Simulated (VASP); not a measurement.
# MgSe (Fm-3m) in VASP: further runs

Aim: see how the results for MgSe move with the level of theory and the settings. Levels: PBE, BLYP, PBE+dDsC, rSCAN+D3(BJ). Tasks: evGW quasiparticle levels, density of states, core levels.

All numbers are computed with VASP 6.6.1; they aren't measurements. Logs are shortened: lines on timing, memory, paths and dates and some standing lists are left out, and cuts for length are marked.

### 1 Starting point

It takes space group Fm-3m (No. 225, cubic). The conventional cell has a = 5.451 Å, b = 5.451 Å, c = 5.451 Å, α = 90.00°, β = 90.00°, γ = 90.00°. Se (site symmetry m-3m) is surrounded by 6 Mg at 2.73 Å. Mg (site symmetry m-3m) is surrounded by 6 Se at 2.73 Å.

### 2 EvGW quasiparticle levels, PBE

Input file POSCAR:

```
MgSe
1.0
    0.0000000000      2.7255000000      2.7255000000
    2.7255000000      0.0000000000      2.7255000000
    2.7255000000      2.7255000000      0.0000000000
Se Mg
1 1
Direct
    0.5000000000      0.5000000000      0.5000000000
    0.0000000000      0.0000000000      0.0000000000
```

Input file INCAR.step1:

```
PREC = Accurate
ENCUT = 500
EDIFF = 1E-8
ISMEAR = 0
SIGMA = 0.01
LREAL = F
LASPH = T
NELM = 60
ALGO = Normal
LWAVE = T
LCHARG = F
GGA = PE
```

Input file INCAR.step2:

```
PREC = Accurate
ENCUT = 500
EDIFF = 1E-8
ISMEAR = 0
SIGMA = 0.01
LREAL = F
LASPH = T
NELM = 1
ALGO = Exact
LWAVE = T
LCHARG = F
GGA = PE
NBANDS = 172
LOPTICS = T
ISTART = 1
```

Input file INCAR.step3:

```
PREC = Accurate
ENCUT = 500
EDIFF = 1E-8
ISMEAR = 0
SIGMA = 0.01
LREAL = F
LASPH = T
ALGO = EVGW
LWAVE = F
LCHARG = F
GGA = PE
NELMGW = 4
NBANDS = 172
ENCUTGW = 150
NOMEGA = 64
PRECFOCK = Fast
ISTART = 1
NBANDSGW = 12
```

Input file KPOINTS:

```
Automatic mesh
0
Gamma
  4 4 4
```

Potentials or basis: VASP PAW PBE potentials, release 64 (Se_GW, Mg_GW).

The run is started by

```sh
$ cat potpaw_PBE.64/Se_GW/POTCAR potpaw_PBE.64/Mg_GW/POTCAR > POTCAR
$ cp INCAR.step1 INCAR
$ mpirun -np 1 vasp_std > vasp.out
$ cp INCAR.step2 INCAR
$ mpirun -np 1 vasp_std > vasp.out
$ cp INCAR.step3 INCAR
$ mpirun -np 1 vasp_std > vasp.out
```

OUTCAR:

```text
PREC = Accurate
   ENCUT = 500
   EDIFF = 1E-8
   ISMEAR = 0
   LREAL = F
   LASPH = T
   GGA = PE
   NELMGW = 4
   ENCUTGW = 150
   PRECFOCK = Fast
   ISTART = 1

 ion  position               nearest neighbor table
   1  0.500  0.500  0.500-
   2  0.000  0.000  0.000-

  LATTYP: Found a face centered cubic cell.
 ALAT       =     5.4510000000

  Lattice vectors:

 A1 = (   0.0000000000,   2.7255000000,   2.7255000000)
 A2 = (   2.7255000000,   0.0000000000,   2.7255000000)
 A3 = (   2.7255000000,   2.7255000000,   0.0000000000)

Analysis of symmetry for initial positions (statically):
=====================================================================
 Subroutine PRICEL returns:
 Original cell was already a primitive cell.

 Routine SETGRP: Setting up the symmetry group for a
 face centered cubic supercell.

 Subroutine GETGRP returns: Found 48 space group operations
 (whereof 48 operations were pure point group operations)
 out of a pool of 48 trial point group operations.

The static configuration has the point symmetry O_h .

Analysis of symmetry for dynamics (positions and initial velocities):
=====================================================================
 Subroutine PRICEL returns:
 Original cell was already a primitive cell.

 Routine SETGRP: Setting up the symmetry group for a
 face centered cubic supercell.

 Subroutine GETGRP returns: Found 48 space group operations
 (whereof 48 operations were pure point group operations)
 out of a pool of 48 trial point group operations.

The dynamic configuration has the point symmetry O_h .

 Subroutine INISYM returns: Found 48 space group operations
 (whereof 48 operations are pure point group operations),
 and found     1 'primitive' translations

----------------------------------------------------------------------------------------

                                     Primitive cell

  volume of cell :      40.4919

  direct lattice vectors                    reciprocal lattice vectors
     0.000000000  2.725500000  2.725500000    -0.183452578  0.183452578  0.183452578
     2.725500000  0.000000000  2.725500000     0.183452578 -0.183452578  0.183452578
     2.725500000  2.725500000  0.000000000     0.183452578  0.183452578 -0.183452578

  length of vectors
     3.854439064  3.854439064  3.854439064     0.317749185  0.317749185  0.317749185

  position of ions in fractional coordinates (direct lattice)
     0.500000000  0.500000000  0.500000000
     0.000000000  0.000000000  0.000000000

  ion indices of the primitive-cell ions
   primitive index   ion index
                 1           1
                 2           2

----------------------------------------------------------------------------------------

 KPOINTS: Automatic mesh

Automatic generation of k-mesh.
 Grid dimensions read from file:
 generate k-points for:    4    4    4

 Generating k-lattice:

  Cartesian coordinates                     Fractional coordinates (reciprocal lattice)
    -0.045863144  0.045863144  0.045863144     0.250000000  0.000000000  0.000000000
     0.045863144 -0.045863144  0.045863144     0.000000000  0.250000000  0.000000000
     0.045863144  0.045863144 -0.045863144     0.000000000  0.000000000  0.250000000

  Length of vectors
     0.079437296  0.079437296  0.079437296

  Shift w.r.t. Gamma in fractional coordinates (k-lattice)
     0.000000000  0.000000000  0.000000000

 Subroutine IBZKPT returns following result:
 ===========================================

 Found      8 irreducible k-points:

 Following reciprocal coordinates:
            Coordinates               Weight
  0.000000  0.000000  0.000000      1.000000
  0.250000  0.000000  0.000000      8.000000
  0.500000  0.000000  0.000000      4.000000
  0.250000  0.250000  0.000000      6.000000
  0.500000  0.250000  0.000000     24.000000
 -0.250000  0.250000  0.000000     12.000000
  0.500000  0.500000  0.000000      3.000000
 -0.250000  0.500000  0.250000      6.000000
   k-points           NKPTS =      8   k-points in BZ     NKDIM =     64   number of bands    NBANDS=    172
   number of dos      NEDOS =    301   number of ions     NIONS =      2
   total plane-waves  NPLWV =  21952
   dimension x,y,z NGX =    28 NGY =   28 NGZ =   28
   dimension x,y,z NGXF=    56 NGYF=   56 NGZF=   56
   ions per type =               1   1
   NGX,Y,Z   is equivalent  to a cutoff of  12.08, 12.08, 12.08 a.u.
   NGXF,Y,Z  is equivalent  to a cutoff of  24.15, 24.15, 24.15 a.u.
 SYSTEM =  unknown system
   PREC   = accura    normal or accurate (medium, high low for compatibility)
   ISTART =      1    job   : 0-new  1-cont  2-samecut
   ICHARG =      0    charge: 1-file 2-atom 10-const
   ISPIN  =      1    spin polarized calculation?
   LNONCOLLINEAR =      F non collinear calculations
   LSORBIT =      F    spin-orbit coupling
   LASPH  =      T    aspherical Exc in radial PAW
   ENCUT  =  500.0 eV  36.75 Ry    6.06 a.u.   7.03  7.03  7.03*2*pi/ulx,y,z
   NELM   =     60;   NELMIN=  2; NELMDL=  0     # of ELM steps
   EDIFF  = 0.1E-07   stopping-criterion for ELM
   LREAL  =      F    real-space projection
   EDIFFG = 0.1E-06   stopping-criterion for IOM
   NSW    =      0    number of steps for IOM
   IBRION =     -1    ionic relax: 0-MD 1-quasi-New 2-CG
   NFREE  =      0    steps in history (QN), initial steepest desc. (CG)
   ISIF   =      0    stress and relaxation
   ISYM   =      3    0-nonsym 1-usesym 2-fastsym
   POTIM  = 0.5000    time-step for ionic-motion
   TEBEG  =    0.0;   TEEND  =   0.0 temperature during run
   PSTRESS=    0.0 pullay stress
   NELECT =       8.0000    total number of electrons
   NUPDOWN=      -1.0000    fix difference up-down
   EMIN   =  10.00;   EMAX   =-10.00  energy-range for DOS
   EFERMI =   0.00;   METHOD = LEGACY
   ISMEAR =     0;   SIGMA  =   0.01  broadening in eV -4-tet -1-fermi 0-gaus
   EFERMI_NEDOS =   21; number of points for ismear=-14 and -15
   IALGO  =     38    algorithm
   IMIX   =      4    mixing-type and parameters
     AMIX     =   0.40;   BMIX     =  1.00
     AMIX_MAG =   1.60;   BMIX_MAG =  1.00
  volume/ion in A,a.u.               =      20.25       136.63
  Fermi-wavevector in a.u.,A,eV,Ry     =   0.953488  1.801831 12.369596  0.909140
  Thomas-Fermi vector in A             =   2.082148
   LORBIT       =      0    0 simple, 1 ext, 2 COOP (PROOUT), +10 PAW based schemes
   GGA     = PE    functional components
   LHFCALC =     T    Hartree Fock is set to
   PRECFOCK=fast      Normal, Fast or Accurate (Low or Medium for compatibility)
   ENCUT4O =  -1.0   cutoff for four orbital integrals eV
   NKREDX  =     1    reduce k-point grid by
   NKREDY  =     1    reduce k-point grid by
   NKREDZ  =     1    reduce k-point grid by
   AEXX    =    1.0000 exact exchange contribution
   HFSCREEN=    0.0000 screening length (either q_TF or 0.3 A-1)
   HFSCREENC=   0.0000 screening length for correlation (either q_TF or 0.3 A-1)
   ENCUTFOCK=  -1.0 apply spherical cutoff to Coloumb kernel
   IVDW    =     0    specifies the selected vdW correction
   LEPSILON=     F    determine dielectric tensor
   LRPA    =     F    only Hartree local field effects (RPA)
   LRPAFORCE           =     F    calculate RPA forces
   ENCUTGW             = 150.0    cutoff for response function in eV
   ENCUTGWSOFT         = 120.0    soft cutoff for Coulomb kernel in GW response function in eV
   ENCUTLF             =  -1.0    cutoff for local field effects
   NELMGW              =     4    number of iterations in solving QP/BSE equation
   NELMHF              =     1    number of iterations in the inner HF iteration
   NKREDLFX            =     1    NKREDLFY  =   1   NKREDLFZ  =   1
 non-spin polarized calculation
 Gauss-broadening in eV      SIGMA  =   0.01
  energy-cutoff  :      500.00
  volume of cell :       40.49
 maximum number of plane-waves:      1056
  NGX = 16; NGY = 16; NGZ = 16
   NGX = 13   NGY = 13   NGZ = 13
 maximum number of plane-waves:       176

 QP shifts <psi_nk| G(iteration)W_0 |psi_nk>: iteration 1
 for sc-GW calculations column KS-energies equals QP-energies in previous step
 and V_xc(KS)=  KS-energies - (<T + V_ion + V_H > + <T+V_H+V_ion>^1  + <V_x>^1)

 k-point   1 :       0.0000    0.0000    0.0000
  band No.  KS-energies  QP-energies   sigma(KS)   V_xc(KS)     V^pw_x(r,r')   Z            occupation Imag(sigma)

      1      -9.6814     -10.5142     -13.2467     -12.0302     -19.7030       0.6846       2.0000       1.3042
      2       3.2625       2.3700     -13.3123     -12.1560     -14.8094       0.7719       2.0000       0.0545
      3       3.2625       2.3700     -13.3123     -12.1560     -14.8094       0.7719       2.0000       0.0545
      4       3.2625       2.3700     -13.3123     -12.1560     -14.8094       0.7719       2.0000       0.0545
      5       5.8299       6.3292      -8.8844      -9.5157      -5.0626       0.7910       0.0000      -0.0551
      6      10.6510      10.8948      -8.2618      -8.5744      -3.8109       0.7799       0.0000      -0.0926
      7      10.6510      10.8948      -8.2618      -8.5744      -3.8109       0.7799       0.0000      -0.0926
      8      10.6510      10.8948      -8.2618      -8.5744      -3.8109       0.7799       0.0000      -0.0926
      9      13.2091      13.5543      -8.9693      -9.4223      -4.0460       0.7621       0.0000      -0.1669
     10      13.2091      13.5543      -8.9693      -9.4223      -4.0460       0.7621       0.0000      -0.1669
     11      14.2226      14.1521      -7.2535      -7.1598      -1.8425       0.7512       0.0000      -0.2531
     12      14.4432      14.7803      -7.8696      -8.3298      -2.1659       0.7326       0.0000      -0.3292

 k-point   2 :       0.2500    0.0000    0.0000
  band No.  KS-energies  QP-energies   sigma(KS)   V_xc(KS)     V^pw_x(r,r')   Z            occupation Imag(sigma)
[... 487 lines left out ...]
      1      -9.3908      -9.4433     -14.2828       4.8209     -20.0218       0.7376       2.0000       0.7525
      2      -1.5444      -1.5734     -11.9076      10.3260     -14.1583       0.7801       2.0000       0.0620
      3      -1.5444      -1.5734     -11.9076      10.3260     -14.1583       0.7801       2.0000       0.0620
      4      -0.5909      -0.6140     -11.7752      11.1551     -13.6278       0.7912       2.0000       0.0497
      5       8.3318       8.3465      -9.2677      17.6178      -5.4318       0.8077       0.0000      -0.0516
      6      10.8291      10.8512      -8.0897      18.9465      -3.5601       0.7983       0.0000      -0.0794
      7      11.2468      11.2669      -8.7217      19.9934      -4.2985       0.8042       0.0000      -0.0728
      8      11.2468      11.2669      -8.7217      19.9934      -4.2985       0.8042       0.0000      -0.0728
      9      16.9783      17.0146      -8.6642      25.6904      -2.8867       0.7568       0.0000      -0.3049
     10      16.9783      17.0146      -8.6642      25.6904      -2.8867       0.7568       0.0000      -0.3049
     11      18.6952      18.7238      -9.0194      27.7514      -3.2918       0.7776       0.0000      -0.3753
     12      20.0607      20.0863      -9.8596      29.9537      -3.9860       0.7689       0.0000      -0.3972
```

Wall time 6.6 min (1 thread of Intel Xeon Platinum 8259CL at 2.50GHz (Skylake/Cascade Lake), shared host); peak memory 0.4 GiB.

Results:

| Property | Result |
| --- | --- |
| Band gap on the k mesh, mean-field level | 1.77 eV, indirect (least direct gap 2.57 eV) |
| Quasiparticle gap | 3.49 eV |
| Least direct quasiparticle gap | 4.45 eV |

Quasiparticle gap after each update of the energies (eV): 3.02, 3.36, 3.46, 3.49

Caveat: the k mesh is coarse (spacing up to 0.50 Å⁻¹), so the values aren't converged; bands, screening cutoff and mesh are small and nothing is extrapolated, so the quasiparticle values aren't converged.

### 3 Density of states, BLYP (volume scaled by 0.96)

Input file POSCAR:

```
MgSe
3.8023
    0.000000000000      0.707115273229      0.707115273229
    0.707115273229      0.000000000000      0.707115273229
    0.707115273229      0.707115273229      0.000000000000
Se Mg
1 1
Direct
    0.5000000000      0.5000000000      0.5000000000
    0.0000000000      0.0000000000      0.0000000000
```

Input file INCAR.step1:

```
SYSTEM = MgSe
PREC = Accurate
ENCUT = 600
EDIFF = 1E-6
ISMEAR = 0
SIGMA = 0.05
LREAL = .FALSE.
LASPH = .TRUE.
NELM = 80
ALGO = Normal
ISIF = 2
LWAVE = .FALSE.
LCHARG = .TRUE.
GGA = B5
ALDAX = 1.0
AGGAX = 1.0
AGGAC = 1.0
ALDAC = 0.0
NBANDS = 15
```

Input file KPOINTS.step1:

```
Automatic mesh
0
G
  8 8 8
  0 0 0
```

Input file INCAR.step2:

```
SYSTEM = MgSe
PREC = Accurate
ENCUT = 600
EDIFF = 1E-6
ISMEAR = -5
SIGMA = 0.05
LREAL = .FALSE.
LASPH = .TRUE.
NELM = 80
ALGO = Normal
ISIF = 2
LWAVE = .FALSE.
LCHARG = .FALSE.
GGA = B5
ALDAX = 1.0
AGGAX = 1.0
AGGAC = 1.0
ALDAC = 0.0
LORBIT = 11
NBANDS = 15
NEDOS = 2001
ICHARG = 11
```

Input file KPOINTS.step2:

```
Automatic mesh
0
G
  12 12 12
  0 0 0
```

Potentials or basis: VASP PAW PBE potentials, release 64 (Se_GW, Mg_sv_GW).

The run is started by

```sh
$ cat potpaw_PBE.64/Se_GW/POTCAR potpaw_PBE.64/Mg_sv_GW/POTCAR > POTCAR
$ cp INCAR.step1 INCAR
$ cp KPOINTS.step1 KPOINTS
$ mpirun -np 1 vasp_std > vasp.out
$ cp INCAR.step2 INCAR
$ cp KPOINTS.step2 KPOINTS
$ mpirun -np 1 vasp_std > vasp.out
```

Run time: 33 s. Hardware: 1 thread of Intel Xeon Platinum 8559C (Emerald Rapids), shared host; peak memory 0.19 GiB.

The run converged. Its results:

| Item | Value |
| --- | --- |
| Valence electrons inside the program's atomic spheres | Se 3.96; Mg 8.20 |

Levels at points of the mesh, in eV from the valence-band top:
```csv
k point,band 6,band 7,band 8,band 9,band 10,band 11
"(0.00, 0.00, 0.00)",0.00,0.00,0.00,3.05,7.62,7.62
"(0.50, 0.00, 0.00)",-5.06,-0.61,-0.61,4.19,6.30,6.30
"(0.50, 0.50, 0.00)",-4.34,-1.83,-1.83,1.95,4.19,12.43
```

States per cell in windows of 1 eV (zero at the valence-band top; states under -8 eV left out):
```tsv
from (eV)	total	Se1_p	Mg2_s	Se1_d	Mg2_p	Se1_s	Mg2_d
-8.0	0.00	0.00	0.00	0.00	0.00	0.00	0.00
-7.0	0.00	0.00	0.00	0.00	0.00	0.00	0.00
-6.0	0.00	0.00	0.00	0.00	0.00	0.00	0.00
-5.0	1.05	0.33	0.06	0.00	0.01	0.01	0.00
-4.0	0.95	0.32	0.04	0.00	0.01	0.02	0.00
-3.0	1.01	0.40	0.02	0.00	0.02	0.01	0.00
-2.0	1.80	0.83	0.02	0.00	0.03	0.01	0.01
-1.0	1.21	0.65	0.00	0.00	0.01	0.00	0.01
0.0	0.00	0.00	0.00	0.00	0.00	0.00	0.00
1.0	0.00	0.00	0.00	0.00	0.00	0.00	0.00
2.0	0.13	0.01	0.03	0.01	0.00	0.00	0.00
3.0	0.38	0.02	0.08	0.03	0.01	0.01	0.00
4.0	1.29	0.10	0.17	0.09	0.04	0.08	0.01
5.0	0.82	0.06	0.05	0.07	0.03	0.03	0.01
6.0	1.39	0.12	0.05	0.13	0.07	0.03	0.01
7.0	1.45	0.12	0.01	0.16	0.10	0.03	0.02
```

### 4 Density of states, PBE+dDsC

Input file POSCAR:

```
MgSe
3.8544
    0.000000000000      0.707113947696      0.707113947696
    0.707113947696      0.000000000000      0.707113947696
    0.707113947696      0.707113947696      0.000000000000
Se Mg
1 1
Direct
    0.5000000000      0.5000000000      0.5000000000
    0.0000000000      0.0000000000      0.0000000000
```

Input file INCAR.step1:

```
PREC = Accurate
ENCUT = 520
EDIFF = 1E-7
ISMEAR = -1
SIGMA = 0.02
LREAL = F
LASPH = T
NELM = 80
ALGO = Normal
ISIF = 2
LWAVE = F
LCHARG = T
GGA = PE
IVDW = 4
```

Input file KPOINTS.step1:

```
Automatic mesh
0
Gamma
  8 8 8
```

Input file INCAR.step2:

```
PREC = Accurate
ENCUT = 520
EDIFF = 1E-7
ISMEAR = -5
SIGMA = 0.02
LREAL = F
LASPH = T
NELM = 80
ALGO = Normal
ISIF = 2
LWAVE = F
LCHARG = F
GGA = PE
IVDW = 4
LORBIT = 11
NEDOS = 1001
ICHARG = 11
```

Input file KPOINTS.step2:

```
Automatic mesh
0
Gamma
  12 12 12
```

Potentials or basis: VASP PAW PBE potentials, release 64 (Se, Mg).

The run is started by

```sh
$ cat potpaw_PBE.64/Se/POTCAR potpaw_PBE.64/Mg/POTCAR > POTCAR
$ cp INCAR.step1 INCAR
$ cp KPOINTS.step1 KPOINTS
$ mpirun -np 1 vasp_std > vasp.out
$ cp INCAR.step2 INCAR
$ cp KPOINTS.step2 KPOINTS
$ mpirun -np 1 vasp_std > vasp.out
```

Run time: 23 s. Hardware: 1 thread of Intel Xeon Platinum 8559C (Emerald Rapids), shared host; peak memory 0.17 GiB.

The run converged. Its results:

```yaml
Valence_electrons_inside_the_program's_atomic_spheres: Se 3.95; Mg 0.30
Hirshfeld_charges: Se -0.30; Mg +0.30 e
Dispersion_energy_per_atom: -0.234 eV
```

Levels at points of the mesh, in eV from the valence-band top:
| k point | band 2 | band 3 | band 4 | band 5 | band 6 | band 7 |
| --- | --- | --- | --- | --- | --- | --- |
| (0.00, 0.00, 0.00) | 0.00 | 0.00 | 0.00 | 2.60 | 7.41 | 7.41 |
| (0.50, 0.00, 0.00) | -4.95 | -0.58 | -0.58 | 3.83 | 6.10 | 6.10 |
| (0.50, 0.50, 0.00) | -4.27 | -1.79 | -1.79 | 1.80 | 3.96 | 11.76 |

States per cell in windows of 1 eV (zero at the valence-band top; states under -8 eV left out):
```tsv
from (eV)	total	Se1_p	Mg2_p	Mg2_s	Se1_d	Se1_s	Mg2_d
-8.0	0.00	0.00	0.00	0.00	0.00	0.00	0.00
-7.0	0.00	0.00	0.00	0.00	0.00	0.00	0.00
-6.0	0.00	0.00	0.00	0.00	0.00	0.00	0.00
-5.0	0.79	0.25	0.01	0.05	0.00	0.01	0.00
-4.0	1.13	0.37	0.02	0.05	0.00	0.03	0.00
-3.0	1.03	0.40	0.03	0.02	0.00	0.01	0.00
-2.0	1.76	0.80	0.04	0.02	0.00	0.01	0.01
-1.0	1.29	0.69	0.02	0.00	0.00	0.00	0.01
0.0	0.00	0.00	0.00	0.00	0.00	0.00	0.00
1.0	0.00	0.00	0.00	0.00	0.00	0.00	0.00
2.0	0.17	0.01	0.00	0.04	0.01	0.01	0.00
3.0	0.50	0.04	0.02	0.09	0.03	0.02	0.00
4.0	1.39	0.11	0.06	0.14	0.08	0.08	0.02
5.0	1.05	0.08	0.06	0.04	0.09	0.02	0.02
6.0	1.44	0.12	0.12	0.03	0.13	0.03	0.03
7.0	1.38	0.14	0.12	0.02	0.13	0.02	0.03
```

(Continued in part 2 of 2.)
